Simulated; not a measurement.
**MnSn2**

```
CELL_PARAMETERS angstrom
-3.32300 3.32300 2.71250
3.32300 -3.32300 2.71250
3.32300 3.32300 -2.71250
ATOMIC_POSITIONS crystal
Mn 0.75000 0.75000 0.00000
Mn 0.25000 0.25000 0.00000
Sn 0.15900 0.65900 0.81800
Sn 0.65900 0.84100 0.50000
Sn 0.84100 0.34100 0.18200
Sn 0.34100 0.15900 0.50000
```

Atom numbers follow the list: Mn1, Mn2, Sn3, Sn4, Sn5, Sn6.

The cell is COD entry 1538365, as deposited and not checked against the literature; nothing was relaxed. It is an old determination, and later ones may differ.

The magnetic state is the one reached from the start moments; no search over orders was made, so it needn't be the ground state.

No spin–orbit coupling, which matters for the heavy atoms here.

Levels of theory: DFT, PBE, all-electron LAPW, scalar-relativistic; DFT, PBE, PAW with the program's default frozen-core files, scalar-relativistic; DFT, PBE, all-electron PAW with datasets made for the crystal, scalar-relativistic.

For LAPW: a Γ-centred 8×8×7 k mesh, Fermi–Dirac smearing of 0.05 eV, basis error target 1 meV/atom, spin-polarised from start moments Mn1 4, Mn2 4 μB; this mesh doesn't keep the crystal's whole symmetry, which leaves small spurious terms. PAW takes a cutoff of 420 eV at this cell. The crystal-made all-electron datasets (AE datasets) take a cutoff of 260 eV at this cell. The runs share mesh, smearing and spin set-up. Values come from LAPW unless marked.

```yaml
Pressure_at_this_cell: -0.44 GPa
Band_gap: "none: bands cross the Fermi level, a metal"
Stress_xx_yy_zz_compression_positive: -0.18, -0.18, -0.95 GPa
Largest_force: 0.436 eV/Å on Sn4
Moment_of_the_cell: 4.48 μB
Moments_in_the_spheres: Mn1 2.54, Sn3 -0.10 μB
Density_of_states_at_the_Fermi_level_0.2_eV_bin: 3.51 states/eV per cell
Löwdin_charges_with_0.35_e_of_the_cell_spilling_out_of_the_atomic_basis_so_their_sizes_and_signs_hang_on_that_basis: Mn1 0.53, Sn3 -0.18 e
Bader_charges_from_the_PAW_run: Mn1 +0.08, Sn3 -0.04 e
Contact_hyperfine_fields_crystal-made_datasets: Mn1 -12.2, Sn3 -24.1 T, core polarisation included, positive along the moment of the spin-up electrons
Volume_per_atom: 19.97 Å³
```

Time and hardware: 3 timed runs behind this (inputs of 6 atoms) took 64 s to 3.9 min of wall time each, on 2 threads (processor not recorded). The program was a development build.
